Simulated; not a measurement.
# A run on SiO₂ that went wrong

Someone meant to compute SiO₂ with PBE, plane waves and PAW and wrote this input. Its settings were carried over from an input for a code that works in rydberg.

```yaml
crystal:
  lattice:
    - [-2.37405, 2.37405, 3.744]
    - [2.37405, -2.37405, 3.744]
    - [2.37405, 2.37405, -3.744]
  atoms:
    - { symbol: Si, position: [0.0, 0.0, 0.0] }
    - { symbol: Si, position: [0.75, 0.25, 0.5] }
    - { symbol: O, position: [0.99838, 0.625, 0.87338] }
    - { symbol: O, position: [0.375, 0.24838, 0.37338] }
    - { symbol: O, position: [0.75162, 0.125, 0.12662] }
    - { symbol: O, position: [0.875, 0.00162, 0.62662] }
basis:
  ecutwfc: 30
kpoints:
  mp_grid: { grid: [8, 8, 8] }
hamiltonian:
  xc: pbe
scf:
  occupations: { method: gaussian, width: 0.02 }
  max_iter: 63
output:
  forces: true
  stress: true
  eigenvalues: true
```

Command:

```bash
dft run input.yaml --threads 1 --pin off --max-ram 2560MiB --backend cpu --events-out ev --progress --plain --runs-dir out
```

The program printed (HF is the Harris–Foulkes energy, dr2 the density residual in eV):

```text
Warning: basis.ecutwfc = 30 eV is below the records' recommended 420 eV, and the density's cutoff is lower with it unless basis.ecutrho_ratio is high enough to keep the records' density cutoff: compare with a run at a higher cutoff
Pseudopotential: Si, paw, valence charge 4, recommended cutoff 420 eV (normal)
Pseudopotential: O, paw, valence charge 6, recommended cutoff 420 eV (normal)
Crystal: 6 atoms, lattice volume = 84.406 Å³
Basis set: ecut = 30 eV, 27 PW (Γ), exchange–correlation on 18×18×18 points (8 copies of the dense FFT grid, shifted against one another)
Bands: 22, of which v1, the nominal top of the filled ones, is band 16 counted from 1 (15 counted from 0)
Symmetry: 8 space group operations
Space group: I-42d (ITA 122), of the structure as read, at distance tolerance 4.4e-5 Å
k-points: 59 of 512 (time reversal used)
Initial density: superposition of atomic densities, corrected by the library's trained network
SCF iter   1: HF=-3225.163751 eV  Δρ=7.74e-1  dr2=5.27e2
SCF iter   2: HF=-2846.160581 eV  Δρ=5.76e-2  dr2=4.84e0
SCF iter   3: HF=-2843.906438 eV  Δρ=7.93e-3  dr2=1.29e-1
automatic band count: iteration 3 solves 21 bands in place of 22: the levels show a gap, and the empty bands left out lie too high to hold charge; the band table lists the bands solved (type scf.n_extra_bands for more)
SCF iter   4: HF=-2843.853914 eV  Δρ=5.51e-4  dr2=4.39e-4
SCF iter   5: HF=-2843.854225 eV  Δρ=5.28e-5  dr2=3.68e-6
automatic band count: iteration 5 solves 22 bands in place of 21: the levels no longer show a gap clear of their residuals, so the SCF keeps every band
SCF iter   6: HF=-2843.818315 eV  Δρ=7.20e-5  dr2=9.56e-6
SCF iter   7: HF=-2843.818313 eV  Δρ=4.51e-5  dr2=3.79e-6
SCF iter   8: F=-2843.818312 eV  HF=-2843.818312 eV  Δρ=1.50e-6  dr2=4.12e-9
SCF 1 converged in 8 iterations: F = -2843.818312 eV  dr2 = 4.12e-9
SCF converged after 8 iterations
Free energy (F): -2843.818312 eV
E sigma→0 (E₀):  -2843.818240 eV
Entropy (-TS):   -0.000143 eV (-0.024 meV/atom)
Fermi energy:    16.749378 eV
--- Forces (eV/Å), atoms counted from 1 ---
  atom   1  Si     0.00000000    -0.00000000     0.00000000
  atom   2  Si     0.00000000     0.00000000     0.00000000
  atom   3  O     -0.00000000    48.96880408    -0.00000000
  atom   4  O     48.96880408     0.00000000    -0.00000000
  atom   5  O     -0.00000000   -48.96880408     0.00000000
  atom   6  O    -48.96880408     0.00000000    -0.00000000
--- Stress (GPa, compression-positive) ---
     -255.389701       0.000000       0.000000
        0.000000    -255.389701       0.000000
        0.000000       0.000000    -249.533136
  P = ⅓ Tr σ = -253.4375 GPa (-2534.375 kbar)
```

Problem. The run converged, but its numbers aren't those of the intended crystal and state. Why?

Solution. The fault is a cutoff meant in rydberg typed as eV. A bare number is read in eV; 1 Ry is 13.606 eV. The cure is a cutoff in eV, here the recommended one.

Mended input, as a difference (which also takes the iteration limit of the reference run):

```diff
 basis:
-  ecutwfc: 30
+  ecutwfc: 420
 scf:
-  max_iter: 63
```

Result of the mended run: a largest force of 0.131 eV/Å, a pressure of 3.52 GPa. The faulty run's energy lay 117 eV per atom higher.

The mended run took 15 s on 1 thread of Arm Neoverse V2, with other jobs on the host, peak memory 0.35 GiB.

This form isn't the usual stable structure of the compound.